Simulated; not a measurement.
# PbS (Galena) (Fm-3m): a series of runs

The runs below take PbS (Galena) through relaxation of cell and atoms, with PBEsol+D3(BJ), PBEsol+D4, RPBE+D3(BJ), RPBE+D4, revPBE+D3(BJ).

Everything below comes from runs of the program. Logs are shortened: lines on timing, memory, paths and dates and some standing lists are left out, and cuts for length are marked.

## (1) The crystal as given

The structure is cubic, space group Fm-3m (No. 225). The conventional cell has a = 5.931 Å, b = 5.931 Å, c = 5.931 Å, α = 90.00°, β = 90.00°, γ = 90.00°. Pb (site symmetry m-3m) is surrounded by 6 S at 2.97 Å. S (site symmetry m-3m) is surrounded by 6 Pb at 2.97 Å.

## (2) Relaxation of cell and atoms, PBEsol+D3(BJ)

The input, input.yaml:

```yaml
crystal:
  lattice:
    - [0.0, 2.96575, 2.96575]
    - [2.96575, 0.0, 2.96575]
    - [2.96575, 2.96575, 0.0]
  atoms:
    - { symbol: Pb, position: [0.0, 0.0, 0.0] }
    - { symbol: S, position: [0.5, 0.5, 0.5] }
hamiltonian:
  xc: pbesol
  pseudopotentials: { kind: paw }
  dispersion: d3bj
kpoints:
  mp_grid: { grid: [8, 8, 8] }
scf:
  occupations: { method: fermi_dirac, width: 0.05 }
output:
  forces: true
  stress: true
relax:
  f_tol: 0.01
  max_steps: 40
  cell: { stress_tol: 0.05 }
```

Potentials or basis: built-in PAW.

Launch:

```
$ dft run input.yaml --threads 2 --pin off --max-ram 5632MiB --backend cpu --events-out ev --progress --plain --runs-dir out
```

The log of the run:

```text
Warning: RAYON_NUM_THREADS=2 ignored (pool sized by the plan → 2); use --threads N
Engine: dft, aarch64-unknown-linux-gnu
Pseudopotentials: kind: paw
Pseudopotential: Pb, paw, valence charge 14, recommended cutoff 420 eV (normal), Pb.paw
Pseudopotential: S, paw, valence charge 6, recommended cutoff 420 eV (normal), S.paw
Functional definition: PBEsol
  exchange = pbesol_x
  correlation = pbesol_c
Crystal: 2 atoms, lattice volume = 52.172 Å³
Basis set: ecut = 420 eV, 965 PW (Γ), exchange–correlation on 60×60×60 points (8 copies of the dense FFT grid, shifted against one another)
Bands: 14, of which v1, the nominal top of the filled ones, is band 10 counted from 1 (9 counted from 0)
Symmetry: 48 space group operations
Space group: Fm-3m (ITA 225), of the structure as read, at distance tolerance 3.7e-5 Å
k-points: 29 of 512
Non-local potential: Pb, projectors of the file, l = 0: 2, l = 1: 2, l = 2: 2, l = 3: 2
Non-local potential: S, projectors of the file, l = 0: 2, l = 1: 2, l = 2: 2
PAW form: soft (Blöchl's): semilocal exchange-correlation on the pseudo side does not see the compensation charge
PAW frozen core: Pb, regenerated for the run's functional, and the local potential with it (the file was generated under x = pbe(κ = 0.804, μ = 0.2195149727645171), c = pbe(β = 0.06672455060314922))
PAW frozen core: S, regenerated for the run's functional, and the local potential with it (the file was generated under x = pbe(κ = 0.804, μ = 0.2195149727645171), c = pbe(β = 0.06672455060314922))
PAW one-centre angular grid: Pb, 590 points (default); XC on 64 Gauss nodes
PAW one-centre angular grid: S, 110 points (default); XC on 64 Gauss nodes
Initial density: superposition of atomic densities (neutral atoms: chi_scale 0, normalization atom), corrected by the library's trained network
Initial wavefunctions: pseudopotential atomic-orbital guess
Functional: x = pbesol(κ = 0.804, μ = 0.12345679012345678), c = pbesol(β = 0.046)
SCF iter   1: F=—  HF=-12641.588084 eV  |F-HF|=—  |Δ(HF+E_count)|=         —  Δρ=4.15e-3  dr2=1.72e-2  ethr=1.77e-3  ⟨swp⟩=6.2  Hψ=2401  notcnv=0
preconditioner: auto → none  [insulator: Δε(μ)=0.191 eV  Ē_g=15.345 eV  σ=0.050 eV  W_gap=0.74  n_scr=14 (ndim 8)  ℏωp=23.0 eV  f_vac=0.000  D(μ)=0.07/eV (n_scr^D=0)  ε∞_Penn≈3.2]
SCF iter   2: F=—  HF=-12641.582368 eV  |F-HF|=—  |Δ(HF+E_count)|=   5.72e-3  Δρ=1.80e-3  dr2=3.31e-3  ethr=8.61e-5  ⟨swp⟩=1.6  Hψ=668  notcnv=0
SCF iter   3: F=—  HF=-12641.581516 eV  |F-HF|=—  |Δ(HF+E_count)|=   8.52e-4  Δρ=2.60e-4  dr2=4.11e-5  ethr=1.65e-5  ⟨swp⟩=2.1  Hψ=509  notcnv=0
SCF iter   4: F=—  HF=-12641.581526 eV  |F-HF|=—  |Δ(HF+E_count)|=   9.34e-6  Δρ=2.30e-4  dr2=2.97e-5  ethr=2.06e-7  ⟨swp⟩=2.0  Hψ=697  notcnv=0
SCF iter   5: F=—  HF=-12641.581511 eV  |F-HF|=—  |Δ(HF+E_count)|=   1.45e-5  Δρ=6.61e-5  dr2=2.48e-6  ethr=1.49e-7  ⟨swp⟩=2.0  Hψ=603  notcnv=0
SCF iter   6: F=-12641.581510 eV  HF=-12641.581510 eV  |F-HF|=2.49e-8  |Δ(HF+E_count)|=   1.31e-6  Δρ=7.29e-6  dr2=2.79e-8  ethr=5.00e-10  ⟨swp⟩=3.8  Hψ=1708  notcnv=0
SCF 1 converged in 6 iterations: F = -12641.581510 eV  dr2 = 2.79e-8
relax step   1: F+E_penalty+E_count = -12641.58150979 eV  Δ(F+E_penalty+E_count) = +0.000e0 eV  max|allowed force component| = 2.662e-30 eV/Å  Δτ_max = 0.0000 Å  P = -2.947 GPa  Ω = 52.172 Å³  (6 SCF iters, dr2 threshold 1.00e-7 eV, accepted)
Crystal: 2 atoms, lattice volume = 48.066 Å³
Basis set: ecut = 420 eV, 941 PW (Γ), exchange–correlation on 60×60×60 points (8 copies of the dense FFT grid, shifted against one another)
Initial density: handed on by an earlier stage of this run
Initial wavefunctions: those handed on with the density
iter 1 solved again at ethr=9.26e-6 eV; its pass at ethr=3.10e-3 eV (dr2=1.85e-3 eV) is discarded
SCF iter   1: F=—  HF=-12641.597766 eV  |F-HF|=—  |Δ(HF+E_count)|=         —  Δρ=1.66e-3  dr2=1.64e-3  ethr=9.26e-6  ⟨swp⟩=2.8  Hψ=3277  notcnv=0
preconditioner: auto → Kerker (q_TF=auto, 2.357 Å⁻¹)  [metal: Δε(μ)=0.088 eV  Ē_g=15.640 eV  σ=0.050 eV  W_gap=0.41  n_scr=14 (ndim 8)  ℏωp=24.0 eV  f_vac=0.000  D(μ)=0.13/eV (n_scr^D=0)]
SCF iter   2: F=—  HF=-12641.597767 eV  |F-HF|=—  |Δ(HF+E_count)|=   3.13e-7  Δρ=1.13e-3  dr2=8.78e-4  ethr=8.18e-6  ⟨swp⟩=1.0  Hψ=406  notcnv=0
SCF iter   3: F=—  HF=-12641.597734 eV  |F-HF|=—  |Δ(HF+E_count)|=   3.29e-5  Δρ=2.16e-4  dr2=3.44e-5  ethr=4.39e-6  ⟨swp⟩=2.0  Hψ=445  notcnv=0
SCF iter   4: F=—  HF=-12641.597757 eV  |F-HF|=—  |Δ(HF+E_count)|=   2.30e-5  Δρ=8.01e-5  dr2=2.94e-6  ethr=1.72e-7  ⟨swp⟩=3.0  Hψ=700  notcnv=0
SCF iter   5: F=-12641.597760 eV  HF=-12641.597760 eV  |F-HF|=1.79e-7  |Δ(HF+E_count)|=   3.11e-6  Δρ=1.53e-5  dr2=1.12e-7  ethr=1.00e-9  ⟨swp⟩=3.4  Hψ=1634  notcnv=0
SCF 2 converged in 5 iterations: F = -12641.597760 eV  dr2 = 1.12e-7
relax step   2: F+E_penalty+E_count = -12641.59775994 eV  Δ(F+E_penalty+E_count) = -1.625e-2 eV  max|allowed force component| = 6.048e-30 eV/Å  Δτ_max = 0.0000 Å  P = +2.040 GPa  Ω = 48.066 Å³  energy of the carried Pulay correction = +3.671e-4 eV  (5 SCF iters, dr2 threshold 2.00e-7 eV, accepted)
Crystal: 2 atoms, lattice volume = 49.665 Å³
iter 1 solved again at ethr=1.50e-6 eV; its pass at ethr=3.10e-3 eV (dr2=2.99e-4 eV) is discarded
SCF iter   1: F=—  HF=-12641.606761 eV  |F-HF|=—  |Δ(HF+E_count)|=         —  Δρ=6.66e-4  dr2=2.63e-4  ethr=1.50e-6  ⟨swp⟩=2.5  Hψ=3256  notcnv=0
preconditioner: auto → Kerker (q_TF=auto, 2.345 Å⁻¹)  [metal: Δε(μ)=0.052 eV  Ē_g=15.514 eV  σ=0.050 eV  W_gap=0.25  n_scr=14 (ndim 8)  ℏωp=23.6 eV  f_vac=0.000  D(μ)=0.15/eV (n_scr^D=0)]
SCF iter   2: F=—  HF=-12641.606773 eV  |F-HF|=—  |Δ(HF+E_count)|=   1.17e-5  Δρ=4.54e-4  dr2=1.43e-4  ethr=1.31e-6  ⟨swp⟩=1.0  Hψ=406  notcnv=0
SCF iter   3: F=—  HF=-12641.606770 eV  |F-HF|=—  |Δ(HF+E_count)|=   3.20e-6  Δρ=8.86e-5  dr2=5.83e-6  ethr=7.15e-7  ⟨swp⟩=2.0  Hψ=441  notcnv=0
SCF iter   4: F=—  HF=-12641.606773 eV  |F-HF|=—  |Δ(HF+E_count)|=   3.26e-6  Δρ=3.56e-5  dr2=6.16e-7  ethr=2.91e-8  ⟨swp⟩=2.8  Hψ=691  notcnv=0
SCF iter   5: F=-12641.606774 eV  HF=-12641.606774 eV  |F-HF|=3.69e-8  |Δ(HF+E_count)|=   6.22e-7  Δρ=6.62e-6  dr2=2.22e-8  ethr=1.00e-9  ⟨swp⟩=4.4  Hψ=1270  notcnv=0
SCF 3 converged in 5 iterations: F = -12641.606774 eV  dr2 = 2.22e-8
relax step   3: F+E_penalty+E_count = -12641.60677378 eV  Δ(F+E_penalty+E_count) = -9.014e-3 eV  max|allowed force component| = 5.259e-30 eV/Å  Δτ_max = 0.0000 Å  P = -0.143 GPa  Ω = 49.665 Å³  energy of the carried Pulay correction = +2.206e-4 eV  (5 SCF iters, dr2 threshold 2.00e-7 eV, accepted)
Crystal: 2 atoms, lattice volume = 49.557 Å³
iter 1 solved again at ethr=2.84e-8 eV; its pass at ethr=3.10e-3 eV (dr2=5.68e-6 eV) is discarded
SCF iter   1: F=—  HF=-12641.606834 eV  |F-HF|=—  |Δ(HF+E_count)|=         —  Δρ=4.42e-5  dr2=1.12e-6  ethr=2.84e-8  ⟨swp⟩=2.8  Hψ=2797  notcnv=0
preconditioner: auto → Kerker (q_TF=auto, 2.345 Å⁻¹)  [metal: Δε(μ)=0.044 eV  Ē_g=15.525 eV  σ=0.050 eV  W_gap=0.22  n_scr=14 (ndim 8)  ℏωp=23.6 eV  f_vac=0.000  D(μ)=0.15/eV (n_scr^D=0)]
SCF iter   2: F=—  HF=-12641.606834 eV  |F-HF|=—  |Δ(HF+E_count)|=   1.68e-7  Δρ=2.98e-5  dr2=6.05e-7  ethr=5.62e-9  ⟨swp⟩=1.0  Hψ=406  notcnv=0
SCF iter   3: F=-12641.606834 eV  HF=-12641.606834 eV  |F-HF|=1.44e-8  |Δ(HF+E_count)|=   7.50e-8  Δρ=5.24e-6  dr2=1.35e-8  ethr=2.55e-10  ⟨swp⟩=3.2  Hψ=1646  notcnv=0
SCF 4 converged in 3 iterations: F = -12641.606834 eV  dr2 = 1.35e-8
relax step   4: F+E_penalty+E_count = -12641.60683378 eV  Δ(F+E_penalty+E_count) = -6.000e-5 eV  max|allowed force component| = 2.038e-30 eV/Å  Δτ_max = 0.0000 Å  P = -0.006 GPa  Ω = 49.557 Å³  energy of the carried Pulay correction = +2.303e-4 eV  (3 SCF iters, dr2 threshold 5.11e-8 eV, accepted)
Initial wavefunctions: pseudopotential atomic-orbital guess (no wavefunctions were taken with the density)
iter 1 solved again at ethr=3.39e-7 eV; its pass at ethr=3.10e-3 eV (dr2=6.77e-5 eV) is discarded
SCF iter   1: F=—  HF=-12641.606627 eV  |F-HF|=—  |Δ(HF+E_count)|=         —  Δρ=5.28e-5  dr2=2.67e-7  ethr=3.39e-7  ⟨swp⟩=3.2  Hψ=3507  notcnv=0
preconditioner: auto → Kerker (q_TF=auto, 2.345 Å⁻¹)  [metal: Δε(μ)=0.044 eV  Ē_g=15.524 eV  σ=0.050 eV  W_gap=0.21  n_scr=14 (ndim 8)  ℏωp=23.6 eV  f_vac=0.000  D(μ)=0.15/eV (n_scr^D=0)]
SCF iter   2: F=—  HF=-12641.606623 eV  |F-HF|=—  |Δ(HF+E_count)|=   3.64e-6  Δρ=2.73e-5  dr2=6.63e-8  ethr=1.34e-9  ⟨swp⟩=2.4  Hψ=680  notcnv=0
SCF iter   3: F=—  HF=-12641.606623 eV  |F-HF|=—  |Δ(HF+E_count)|=   4.79e-8  Δρ=3.51e-6  dr2=3.28e-9  ethr=3.31e-10  ⟨swp⟩=2.0  Hψ=610  notcnv=0
SCF iter   4: F=—  HF=-12641.606623 eV  |F-HF|=—  |Δ(HF+E_count)|=   1.53e-9  Δρ=7.70e-7  dr2=2.88e-10  ethr=1.64e-11  ⟨swp⟩=3.0  Hψ=703  notcnv=0
SCF iter   5: F=—  HF=-12641.606623 eV  |F-HF|=—  |Δ(HF+E_count)|=  8.91e-11  Δρ=2.86e-7  dr2=6.26e-11  ethr=1.44e-12  ⟨swp⟩=2.1  Hψ=545  notcnv=0
SCF iter   6: F=-12641.606623 eV  HF=-12641.606623 eV  |F-HF|=3.64e-12  |Δ(HF+E_count)|=  5.82e-11  Δρ=8.15e-8  dr2=2.98e-12  ethr=1.00e-12  ⟨swp⟩=5.9  Hψ=1725  notcnv=0
SCF 5 converged in 6 iterations: F = -12641.606623 eV  dr2 = 2.98e-12
relax step   5: F+E_penalty+E_count = -12641.60662340 eV  Δ(F+E_penalty+E_count) = +2.104e-4 eV  max|allowed force component| = 1.413e-30 eV/Å  Δτ_max = 0.0000 Å  P = -0.008 GPa  Ω = 49.557 Å³  stress off target by 7.98e-3 GPa  SCF on the basis re-selected at this cell (its energy is not comparable with the rows above)  (6 SCF iters)
basis re-selected at this cell: Δ(F+E_penalty+E_count) = +2.104e-4 eV, ΔP = -0.002 GPa vs the last step (what re-selecting the basis moved, of the pressure what is left beyond the Pulay correction that the steps carried, after the strain that the cell walked since its last selection, with what the two solves' SCF thresholds leave and, on support functions, any second-order correction that the steps lacked; it is no measure of the basis error at this ecutwfc). This SCF's stress stands 7.98e-3 GPa from its target on what of the cell is left free (relax.cell.stress_tol is 5.00e-2 GPa) and its largest allowed force component is 1.41e-30 eV/Å (relax.f_tol is 1.00e-2 eV/Å): within both
SCF converged after 6 iterations
Free energy (F): -12641.606623 eV
Harris-Foulkes:  -12641.606623 eV  (|F-HF|=3.64e-12)
Internal energy: -12641.605576 eV  (E = F + TS)
E sigma→0 (E₀):  -12641.606100 eV
Entropy (-TS):   -0.001047 eV (-0.524 meV/atom)
Fermi energy:    9.235406 eV
--- Per-component energies (eV) ---
  E_band       = -44.358367
  E_kinetic    = 394.777212
  E_local      = -1184.584395  (includes V_loc(G=0)·N_el)
  E_nonlocal   = 380.933258
  E_hartree    = 461.121524
  E_xc         = -316.170630
  E_vxc        = -221.265292  (∫ρ·V_xc dr)
  E_paw        = -10837.596321  (= ΣΔE_a)
  E_vpaw       = -336.462236  (= ΣTr[D̂ρ^β])
  E_aug_tail   = 0.000045  (compensation charges beyond the density's cutoff)
  E_ewald      = -1539.516802
  E_disp       = -0.693533  (pairwise vdW)
  E_core_change = 0.124066  (= ΣΔE_core)
  E_smearing   = -0.001047  (= −TS)
  E_closure    = 0.000000  (closes the sum)
  Σ components = -12641.606623   (vs F -12641.606623, Δ=0.00e0)
--- Forces (eV/Å), atoms counted from 1 ---
  atom   1  Pb    -0.00000000     0.00000000     0.00000000
  atom   2  S      0.00000000     0.00000000    -0.00000000
  max |Σ_I F_I| component: 2.43e-30 eV/Å
--- Stress (GPa, compression-positive) ---
       -0.007978      -0.000000      -0.000000
        0.000000      -0.007978       0.000000
       -0.000000       0.000000      -0.007978
  P = ⅓ Tr σ = -0.0080 GPa (-0.080 kbar)
--- Relaxed structure (4 steps of the walk, 4 accepted, 1 SCFs on fresh bases) ---
  F+E_penalty+E_count = -12641.60662340 eV   max|allowed force component| = 1.413e-30 eV/Å   (the final SCF, on the basis selected at the relaxed cell)
  cell:  # Å, volume = 49.5569 Å³
    - [-2.420301715625405e-34, 2.91535418601638, 2.91535418601638]
    - [2.91535418601638, 5.6049092361851485e-34, 2.91535418601638]
    - [2.91535418601638, 2.91535418601638, -3.948913325494082e-34]
  atoms:
    - { symbol: Pb, position: [1.0146726926103013e-35, -5.0733634630589275e-36, -1.251429654220138e-35] }
    - { symbol: S, position: [0.5, 0.5, 0.5] }
```

It took 3.4 s on 2 threads of Arm Neoverse V1, shared host; peak memory 0.32 GiB.

Results:

| Item | Value |
| --- | --- |
| Free energy | -12641.6066 eV |
| Relaxed volume | 24.78 Å³/atom |
| Relaxed cell | a = 4.123 Å, b = 4.123 Å, c = 4.123 Å, α = 60.00°, β = 60.00°, γ = 60.00° |
| Space group after relaxing (to 0.05 Å) | Fm-3m (No. 225) |
| Energy gained by relaxing | 12.6 meV/atom |
| Ionic steps | 5 |
| Pressure after relaxing | 0.0 GPa |

Step by step:
```tsv
step	energy change (eV)	largest force (eV/Å)	volume (Å³)
1	0.0000	0.0000	52.17
2	-0.0163	0.0000	48.07
3	-0.0253	0.0000	49.66
4	-0.0253	0.0000	49.56
5	-0.0251	0.0000	49.56
```

Final structure:
```xyz
2
Lattice="0.0000 2.9154 2.9154 2.9154 0.0000 2.9154 2.9154 2.9154 0.0000" Properties=species:S:1:pos:R:3 pbc="T T T"
Pb    0.0000    0.0000    0.0000
S     2.9154    2.9154    2.9154
```

Caveat: the plane-wave basis is chosen anew once the cell has moved, so the energies of steps on either side of that aren't comparable; the PAW data sets come from PBE, with cores solved anew for the run's functional, which leaves a small shift of forces and pressure. The run has no spin-orbit coupling, so splittings on Pb are missing.

## (3) Relaxation of cell and atoms, PBEsol+D4

input.yaml: that of step 2 with these lines changed.

```diff
@@ -11,3 +11,3 @@
   pseudopotentials: { kind: paw }
-  dispersion: d3bj
+  dispersion: d4
 kpoints:
```

Potentials or basis: built-in PAW.

Launch:

```
$ dft run input.yaml --threads 2 --pin off --max-ram 5632MiB --backend cpu --events-out ev --progress --plain --runs-dir out
```

Wall time 3.6 s (2 threads of Arm Neoverse V1, shared host); peak memory 0.32 GiB.

Results (log left out):

```yaml
Free_energy: -12641.3750 eV
Relaxed_volume: 25.15 Å³/atom
Relaxed_cell: a = 4.143 Å, b = 4.143 Å, c = 4.143 Å, α = 60.00°, β = 60.00°, γ = 60.00°
Space_group_after_relaxing_to_0.05_Å: Fm-3m (No. 225)
Energy_gained_by_relaxing: 6.4 meV/atom
Ionic_steps: 5
Pressure_after_relaxing: 0.0 GPa
```

Step by step:
```
step  energy change (eV)  largest force (eV/Å)  volume (Å³)
   1              0.0000                0.0000        52.17
   2             -0.0084                0.0000        49.21
   3             -0.0129                0.0000        50.35
   4             -0.0129                0.0000        50.29
   5             -0.0128                0.0000        50.29
```

Final structure:
```yaml
crystal:
  lattice:
    - [0.00000, 2.92969, 2.92969]
    - [2.92969, 0.00000, 2.92969]
    - [2.92969, 2.92969, 0.00000]
  atoms:
    - { symbol: Pb, position: [0.00000, 0.00000, 0.00000] }
    - { symbol: S, position: [0.50000, 0.50000, 0.50000] }
```

Caveat: the plane-wave basis is chosen anew once the cell has moved, so the energies of steps on either side of that aren't comparable; the PAW data sets come from PBE, with cores solved anew for the run's functional, which leaves a small shift of forces and pressure. The run has no spin-orbit coupling, so splittings on Pb are missing.

## (4) Relaxation of cell and atoms, RPBE+D3(BJ)

input.yaml: that of step 3 with these lines changed.

```diff
@@ -9,5 +9,5 @@
 hamiltonian:
-  xc: pbesol
+  xc: rpbe
   pseudopotentials: { kind: paw }
-  dispersion: d4
+  dispersion: d3bj
 kpoints:
```

Launch:

```
$ dft run input.yaml --threads 2 --pin off --max-ram 5632MiB --backend cpu --events-out ev --progress --plain --runs-dir out
```

Run time: 4.3 s. Hardware: 2 threads of Arm Neoverse V1, shared host; peak memory 0.32 GiB.

The run converged. Its results:

```
Free energy                            : -12831.7645 eV
Relaxed volume                         : 21.74 Å³/atom
Relaxed cell                           : a = 3.947 Å, b = 3.947 Å, c = 3.947 Å, α = 60.00°, β = 60.00°, γ = 60.00°
Space group after relaxing (to 0.05 Å) : Fm-3m (No. 225)
Energy gained by relaxing              : 168.5 meV/atom
Ionic steps                            : 6
Pressure after relaxing                : 0.0 GPa
```

The path:
| step | energy change (eV) | largest force (eV/Å) | volume (Å³) |
| --- | --- | --- | --- |
| 1 | 0.0000 | 0.0000 | 52.17 |
| 2 | -0.3255 | 0.0000 | 44.91 |
| 3 | -0.3360 | 0.0000 | 42.93 |
| 4 | -0.3378 | 0.0000 | 43.50 |
| 5 | -0.3378 | 0.0000 | 43.47 |
| 6 | -0.3370 | 0.0000 | 43.47 |

Final structure:
```xyz
2
Lattice="0.0000 2.7908 2.7908 2.7908 0.0000 2.7908 2.7908 2.7908 0.0000" Properties=species:S:1:pos:R:3 pbc="T T T"
Pb    0.0000    0.0000    0.0000
S     2.7908    2.7908    2.7908
```

Caveat: the volume moved by over 15 %; the plane-wave basis is chosen anew once the cell has moved, so the energies of steps on either side of that aren't comparable; the volume moved by -17 % from the deposited cell, more than functionals usually miss; the PAW data sets come from PBE, with cores solved anew for the run's functional, which leaves a small shift of forces and pressure.

[end of part 1 of 2]
